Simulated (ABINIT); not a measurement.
# Si (P6/mmm) in ABINIT: a series of runs

Aim: see how the results for Si move with the level of theory and the settings. Levels: PBE+D3, PBE+D3(BJ), PBE+D2. Tasks: relaxation of cell and atoms.

Program: ABINIT 10.8.3 (patched build). These are calculated values, not measurements. Logs are shortened: lines on timing, memory, paths and dates and some standing lists are left out, and cuts for length are marked. The log counts tension as positive stress, the text compression.

## 1. Starting point

The structure is hexagonal, space group P6/mmm (No. 191). Conventional cell: a = 2.621 Å, b = 2.621 Å, c = 2.466 Å, α = 90.00°, β = 90.00°, γ = 120.00°. Si (site symmetry 6/mmm) is surrounded by 8 Si at 2.47 to 2.62 Å.

This isn't the form of Si at room conditions, which is diamond.

## 2. Relaxation of cell and atoms, PBE+D3

run.abi

```
pp_dirpath "./"
pseudos "Si.GGA_PBE-JTH.xml"

acell 4.952108218 4.9521082181 4.6607343234
rprim
     1.0000000000     0.0000000000     0.0000000000
    -0.5000000000     0.8660254038     0.0000000000
     0.0000000000     0.0000000000     1.0000000000
ntypat 1
znucl 14
natom 1
typat 1
xcart
     0.0000000000     0.0000000000     0.0000000000 Angstrom
chkprim 0
chksymtnons 0
tolsym 1.0e-6

ecut 15.0
pawecutdg 30.0
pawxcdev 0

kptopt 1
ngkpt 12 12 11
nshiftk 1
shiftk 0.0 0.0 0.0

ixc 11
vdw_xc 6

nband 6
occopt 3
tsmear 0.00183747

nstep 100
tolvrs 1.0e-9

iomode 3
prtwf 0
prtden 0
prteig 0
prtebands 0
enunit 1

ionmov 22
ntime 60
tolmxf 0.0002
optcell 2
dilatmx 1.08
ecutsm 0.5
```

Potentials or basis: JTH PAW PBE v2.0.

On the command line:

```bash
abinit run.abi > log 2>&1
```

run.abo:

```text
.Version 10.8.3 of ABINIT
 Symmetries : space group P6/m m m (#191); Bravais hP (primitive hexag.)
================================================================================
 Values of the parameters that define the memory need of the present run
     intxc =       0    ionmov =      22      iscf =      17    lmnmax =       8
     lnmax =       4     mgfft =      20  mpssoang =       2    mqgrid =    3001
     natom =       1  nloc_mem =       2    nspden =       1   nspinor =       1
    nsppol =       1      nsym =      24    n1xccc =       1    ntypat =       1
    occopt =       3   xclevel =       2
       mpw =         357          nfft =        7200          nkpt =         114
 PAW method is used; the additional fine FFT grid is defined by:
   mgfftf=        30    nfftf =     24300
================================================================================
================================================================================

--------------------------------------------------------------------------------
------------- Echo of variables that govern the present computation ------------
--------------------------------------------------------------------------------
 -outvars: echo values of preprocessed input variables --------
            acell      4.9521082180E+00  4.9521082181E+00  4.6607343234E+00 Bohr
              amu      2.80855000E+01
          chkprim           0
      chksymtnons           0
          dilatmx      1.08000000E+00
             ecut      1.50000000E+01 Hartree
           ecutsm      5.00000000E-01 Hartree
           enunit           1
           ionmov          22
                       outvar_i_n : Printing only first  50 k-points.
              ixc          11
                       outvar_i_n : Printing only first  50 k-points.
         kptrlatt       12    0    0      0   12    0      0    0   11
          kptrlen      5.12680776E+01
            natom           1
            nband           6
            ngfft          20      20      18
          ngfftdg          30      30      27
             nkpt         114
            nstep         100
             nsym          24
            ntime          60
           ntypat           1
                       prtocc : prtvol=0, do not print more k-points.
           occopt           3
          optcell           2
        pawecutdg      3.00000000E+01 Hartree
         pawxcdev           0
           prtden           0
        prtebands           0
           prteig           0
            prtwf           0
            rprim      1.0000000000E+00  0.0000000000E+00  0.0000000000E+00
                      -5.0000000000E-01  8.6602540380E-01  0.0000000000E+00
                       0.0000000000E+00  0.0000000000E+00  1.0000000000E+00
          spgroup         191
           tolmxf      2.00000000E-04
           tolsym      1.00000000E-06
           tolvrs      1.00000000E-09
           tsmear      1.83747000E-03 Hartree
            typat      1
           useylm           1
           vdw_xc           6
                       outvars : Printing only first  50 k-points.
            znucl       14.00000

================================================================================

 chkinp: Checking input parameters for consistency.

================================================================================
== DATASET  1 ==================================================================

--- !DatasetInfo
iteration_state: {dtset: 1, }
dimensions: {natom: 1, nkpt: 114, mband: 6, nsppol: 1, nspinor: 1, nspden: 1, mpw: 357, }
cutoff_energies: {ecut:  15.0, pawecutdg:  30.0, }
electrons: {nelect:   4.00000000E+00, charge:   0.00000000E+00, occopt:   3.00000000E+00, tsmear:   1.83747000E-03, }
meta: {optdriver: 0, ionmov: 22, optcell: 2, iscf: 17, paral_kgb: 0, }
...

 Exchange-correlation functional for the present dataset will be:
  GGA: Perdew-Burke-Ernzerhof functional - ixc=11
  J.P.Perdew, K.Burke, M.Ernzerhof, PRL 77, 3865 (1996)

 Real(R)+Recip(G) space primitive vectors, cartesian coordinates (Bohr,Bohr^-1):
 R(1)=  4.9521082  0.0000000  0.0000000  G(1)=  0.2019342  0.1165868  0.0000000
 R(2)= -2.4760541  4.2886515  0.0000000  G(2)=  0.0000000  0.2331735  0.0000000
 R(3)=  0.0000000  0.0000000  4.6607343  G(3)=  0.0000000  0.0000000  0.2145585
 Unit cell volume ucvol=  9.8984053E+01 bohr^3
 Angles (23,13,12)=  9.00000000E+01  9.00000000E+01  1.20000000E+02 degrees

 Coarse grid specifications (used for wave-functions):

 getcut: wavevector=  0.0000  0.0000  0.0000  ngfft=  20  20  18
         ecut(hartree)=     17.496   => boxcut(ratio)=   2.05108

 Fine grid specifications (used for densities):

 getcut: wavevector=  0.0000  0.0000  0.0000  ngfft=  30  30  27
         ecut(hartree)=     34.992   => boxcut(ratio)=   2.09493

--- Pseudopotential description ------------------------------------------------
- pspini: atom type   1  psp file is ./Si.GGA_PBE-JTH.xml
 Pseudopotential format is: paw10
 basis_size (lnmax)=  4 (lmn_size=  8), orbitals=   0   0   1   1
 Spheres core radius: rc_sph= 1.90944987
 Shapefunction is BESSEL type: shapef(r,l)=aa(1,l)*jl(q(1,l)*r)+aa(2,l)*jl(q(2,l)*r)
 Radius for shape functions =  1.60149249
 Compensation charge density is not taken into account in XC energy/potential

   1.89291167E+01                                ecore*ucvol(ha*bohr**3)
--------------------------------------------------------------------------------

================================================================================

=== [ionmov=22] Limited-memory Broyden-Fletcher-Goldfarb-Shanno method
================================================================================

--- Iteration: ( 1/60) Internal Cycle: (1/1)
--------------------------------------------------------------------------------

---SELF-CONSISTENT-FIELD CONVERGENCE--------------------------------------------

--- !BeginCycle
iteration_state: {dtset: 1, itime: 1, icycle: 1, }
solver: {iscf: 17, nstep: 100, nline: 4, wfoptalg: 10, }
tolerances: {tolvrs: 1.00E-09, }
...
[... 323 lines left out ...]
  4.94396241781154E+00  0.00000000000000E+00  0.00000000000000E+00
 -2.47198120895569E+00  4.28159704934372E+00  0.00000000000000E+00
  0.00000000000000E+00  0.00000000000000E+00  4.71018526084430E+00
 Unitary Cell Volume (ucvol) [Bohr^3]=  9.97054601915149E+01
 Angles (23,13,12)= [degrees]
  9.00000000000000E+01  9.00000000000000E+01  1.19999999999554E+02
 Lengths [Bohr]
  4.94396241781154E+00  4.94396241797800E+00  4.71018526084430E+00
 Stress tensor in cartesian coordinates (strten) [Ha/bohr^3]
 -2.97337287469886E-07  2.21962360038391E-14  0.00000000000000E+00
  2.21962360038391E-14 -2.97337432776396E-07  0.00000000000000E+00
  0.00000000000000E+00  0.00000000000000E+00 -9.60272369613779E-08
 Total energy (etotal) [Ha]= -3.98212664507101E+00

 Difference of energy with previous step (new-old):
           Absolute (Ha)=-2.33351E-07
           Relative     =-5.85995E-08

 At Broyd/MD step   4, gradients are converged :
  max grad (force/stress) = 2.9734E-05 < tolmxf= 2.0000E-04 ha/bohr (free atoms)

================================================================================

 ----iterations are completed or convergence reached----

 Mean square residual over all n,k,spin=   41.689E-10; max=  26.613E-07
 reduced coordinates (array xred) for    1 atoms
       0.000000000000      0.000000000000      0.000000000000
 rms dE/dt=  0.0000E+00; max dE/dt=  0.0000E+00; dE/dt below (all hartree)
    1       0.000000000000      0.000000000000      0.000000000000

 cartesian coordinates (angstrom) at end:
    1      0.00000000000000     0.00000000000000     0.00000000000000

 cartesian forces (hartree/bohr) at end:
    1     -0.00000000000000    -0.00000000000000    -0.00000000000000
 frms,max,avg= 0.0000000E+00 0.0000000E+00   0.000E+00  0.000E+00  0.000E+00 h/b

 cartesian forces (eV/Angstrom) at end:
    1     -0.00000000000000    -0.00000000000000    -0.00000000000000
 frms,max,avg= 0.0000000E+00 0.0000000E+00   0.000E+00  0.000E+00  0.000E+00 e/A
 length scales=  4.943962417812  4.943962417978  4.710185260844 bohr
              =  2.616232241292  2.616232241380  2.492522697479 angstroms
 Fermi (or HOMO) energy (eV) =   8.83871   Average Vxc (eV)= -11.13300
 Eigenvalues (   eV  ) for nkpt= 114  k points:
 kpt#   1, nband=  6, wtk=  0.00063, kpt=  0.0000  0.0000  0.0000 (reduced coord)
  -5.20524   16.44325   16.45470   19.39248   19.39248   21.55697
 prteigrs : prtvol=0 or 1, do not print more k-points.

--- !EnergyTerms
iteration_state     : {dtset: 1, itime: 4, icycle: 1, }
comment             : Components of total free energy in Hartree
kinetic             :  1.54201563105336E+00
hartree             :  4.02499887325430E-02
xc                  : -2.41419282957121E+00
Ewald energy        : -4.93432748611436E+00
psp_core            :  1.89850352186007E-01
local_psp           : -2.34390702487571E-01
PAW spherical_terms :  1.83545704000050E+00
VdWaals_dft_d       : -6.70268034169875E-03
internal            : -3.98204068654242E+00
'-kT*entropy'       : -8.75856704055156E-05
total_energy        : -3.98212827221283E+00
total_energy_eV     : -1.08359230496224E+02
...

--- !EnergyTermsDC
iteration_state     : {dtset: 1, itime: 4, icycle: 1, }
comment             : '"Double-counting" decomposition of free energy'
band_energy         :  4.84248105743510E-01
Ewald energy        : -4.93432748611436E+00
psp_core            :  1.89850352186007E-01
xc_dc               : -7.16161853537000E-01
PAW spherical_terms :  1.00105450266294E+00
VdWaals_dft_d       : -6.70268034169875E-03
internal            : -3.98203905940060E+00
'-kT*entropy'       : -8.75856704055156E-05
total_energy_dc     : -3.98212664507101E+00
total_energy_dc_eV  : -1.08359186219440E+02
...

--- !EnergyTermsWithPAWCore
iteration_state     : {dtset: 1, itime: 4, icycle: 1, }
comment             : 'Components of total free energy, including PAW core contributions'
Total energy        : -2.90031289872286E+02
Total energy DC     : -2.90031288245144E+02
Total energy (eV)   : -7.89215345213485E+03
Total energy DC (eV): -7.89215340785807E+03
...

 Cartesian components of stress tensor (hartree/bohr^3)
  sigma(1 1)= -2.97337287E-07  sigma(3 2)=  0.00000000E+00
  sigma(2 2)= -2.97337433E-07  sigma(3 1)=  0.00000000E+00
  sigma(3 3)= -9.60272370E-08  sigma(2 1)=  2.21962360E-14

-Cartesian components of stress tensor (GPa)         [Pressure=  6.7737E-03 GPa]
- sigma(1 1)= -8.74796502E-03  sigma(3 2)=  0.00000000E+00
- sigma(2 2)= -8.74796929E-03  sigma(3 1)=  0.00000000E+00
- sigma(3 3)= -2.82521885E-03  sigma(2 1)=  6.53035809E-10

== END DATASET(S) ==============================================================
================================================================================

 -outvars: echo values of variables after computation  --------
            acell      4.9439624178E+00  4.9439624180E+00  4.7101852608E+00 Bohr
           etotal     -3.9821266451E+00
            fcart     -0.0000000000E+00 -0.0000000000E+00 -0.0000000000E+00
            rprim      1.0000000000E+00  0.0000000000E+00  0.0000000000E+00
                      -4.9999999999E-01  8.6602540379E-01  0.0000000000E+00
                       0.0000000000E+00  0.0000000000E+00  1.0000000000E+00
           strten     -2.9733728747E-07 -2.9733743278E-07 -9.6027236961E-08
                       0.0000000000E+00  0.0000000000E+00  2.2196236004E-14
 Calculation completed.
```

It took 13 s on 1 thread of Arm Neoverse V2, shared host; peak memory 0.09 GiB.

Results:

| Item | Value |
| --- | --- |
| Free energy | -108.3592 eV |
| Relaxed volume | 14.77 Å³/atom |
| Relaxed cell | a = 2.616 Å, b = 2.616 Å, c = 2.493 Å, α = 90.00°, β = 90.00°, γ = 120.00° |
| Space group after relaxing (to 0.05 Å) | P6/mmm (No. 191) |
| Energy gained by relaxing | 2.0 meV/atom |
| Ionic steps | 4 |
| Pressure after relaxing | 0.0 GPa |
| Band gap on the k mesh | none (metal or under the smearing width) |
| Valence electrons inside the program's atomic spheres | Si 1.52 (radii [1.0104] Å) |

Step by step:
```csv
step,energy change (eV),largest force (eV/Å),pressure (GPa),volume (Å³)
1,0.0000,0.0000,0.96,14.67
2,-0.0013,0.0000,0.57,14.71
3,-0.0020,0.0000,0.01,14.77
4,-0.0020,0.0000,0.01,14.77
```

Final structure:
```yaml
crystal:
  lattice:
    - [2.61623, 0.00000, 0.00000]
    - [-1.30812, 2.26572, 0.00000]
    - [0.00000, 0.00000, 2.49252]
  atoms:
    - { symbol: Si, position: [0.00000, 0.00000, 0.00000] }
```

Levels at points of the mesh, in eV from the Fermi level:
```tsv
k point	band 1	band 2	band 3	band 4	band 5
(0.00, 0.00, 0.00)	-14.04	7.60	7.62	10.55	10.55
(0.50, 0.00, 0.00)	-7.49	-6.72	5.30	6.80	12.52
```

Caveat: pairwise dispersion overbinds metals, which lowers pressure and volume.

## 3. Relaxation of cell and atoms, PBE+D3(BJ)

Edit run.abi of step 2 so:

```diff
@@ -28,3 +28,3 @@
 ixc 11
-vdw_xc 6
+vdw_xc 7
```

Potentials or basis: JTH PAW PBE v2.0.

On the command line:

```bash
abinit run.abi > log 2>&1
```

Wall time 13 s (1 thread of Arm Neoverse V2, shared host); peak memory 0.09 GiB.

The run converged. Its results:

- Free energy: -108.6013 eV
- Relaxed volume: 14.45 Å³/atom
- Relaxed cell: a = 2.597 Å, b = 2.597 Å, c = 2.474 Å, α = 90.00°, β = 90.00°, γ = 120.00°
- Space group after relaxing (to 0.05 Å): P6/mmm (No. 191)
- Energy gained by relaxing: 2.8 meV/atom
- Ionic steps: 4
- Pressure after relaxing: 0.0 GPa
- Band gap on the k mesh: none (metal or under the smearing width)
- Valence electrons inside the program's atomic spheres: Si 1.51 (radii [1.0104] Å)

The path:
| step | energy change (eV) | largest force (eV/Å) | pressure (GPa) | volume (Å³) |
| --- | --- | --- | --- | --- |
| 1 | 0.0000 | 0.0000 | -1.60 | 14.67 |
| 2 | -0.0016 | 0.0000 | -1.10 | 14.60 |
| 3 | -0.0028 | 0.0000 | 0.05 | 14.44 |
| 4 | -0.0028 | 0.0000 | 0.00 | 14.45 |

Final structure:
```
Si
1.0
     2.59684    0.00000    0.00000
    -1.29842    2.24893    0.00000
     0.00000    0.00000    2.47430
Si
1
Direct
  0.00000 0.00000 0.00000
```

Levels at points of the mesh, in eV from the Fermi level:
```csv
k point,band 1,band 2,band 3,band 4,band 5,band 6
"(0.00, 0.00, 0.00)",-14.24,7.63,7.75,10.80,10.80,12.82
"(0.50, 0.00, 0.00)",-7.54,-6.87,5.41,6.83,12.81,15.32
```

Caveat: pairwise dispersion overbinds metals, which lowers pressure and volume.

[end of part 1 of 2]
